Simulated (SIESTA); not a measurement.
## Mg2Ge under changes of volume

One of the cells (22.053 Å³/atom); the others are scaled copies at fixed shape and fractional positions:

```
Ge Mg
1.0
     0.00000    3.21012    3.21012
     3.21012    0.00000    3.21012
     3.21012    3.21012    0.00000
Ge Mg
1 2
Direct
  0.00000 0.00000 0.00000
  0.75000 0.75000 0.75000
  0.25000 0.25000 0.25000
```

- Program: SIESTA 5.4.2
- Functional: PBE
- Potentials or basis: PseudoDojo 0.4 standard (PBE files)
- Basis: DZP (energy shift 0.003 Ry; two zetas on semicore shells)
- Grid cutoff: 800 Ry
- Energy shift: 0.003 Ry
- k mesh: 7 × 7 × 7
- Occupations: fermi-dirac, width 0.05 eV
- Spin: no spin polarisation

```tsv
volume (Å³/atom)	energy over the lowest point (meV/atom)	pressure (GPa)	gap on the mesh (eV)
20.324	34.94	5.7	0.13
20.756	21.36	4.3	0.16
21.188	?	?	?
22.053	1.14	0.9	0.22
22.486	0.00	0.0	0.24
22.918	1.26	-0.9	0.24
```

**Question.** What does the run at 21.188 Å³/atom give?

**Answer.** Energy over the lowest point 11.42 meV/atom; pressure 3.0 GPa; gap on the mesh 0.18 eV.

Worked out: A Birch-Murnaghan fit of order 3 (a polynomial in V^(-2/3)) to the other rows has its minimum at 22.47 Å³/atom with B0 = V·E''(V) = 45 GPa and B' = 4.9. It gives 11.47 meV/atom at 21.188 Å³/atom, against the run's 11.42, and -dE/dV = 3.0 GPa, against 3.0. A parabola through the other rows of the gap, of slope 1.14 eV per unit of ln V there, gives 0.19 eV, against the run's 0.18.

Energies are extrapolated to zero smearing.

Caveats: an odd mesh through Γ misses points on the zone boundary, where band edges often lie; the basis of atomic orbitals isn't converged, which shifts pressures, moduli and gaps. Spin-orbit coupling on Ge is left out.

Run times: 6 timed runs behind this (PBE single point; inputs of 3 atoms) took 38 to 43 s of wall time each (median 41 s), on one thread of Intel Xeon Platinum 8488C (Sapphire Rapids). Launch command: `siesta < Mg2Ge.fdf > Mg2Ge.out 2>&1`. The hosts were shared with other jobs.
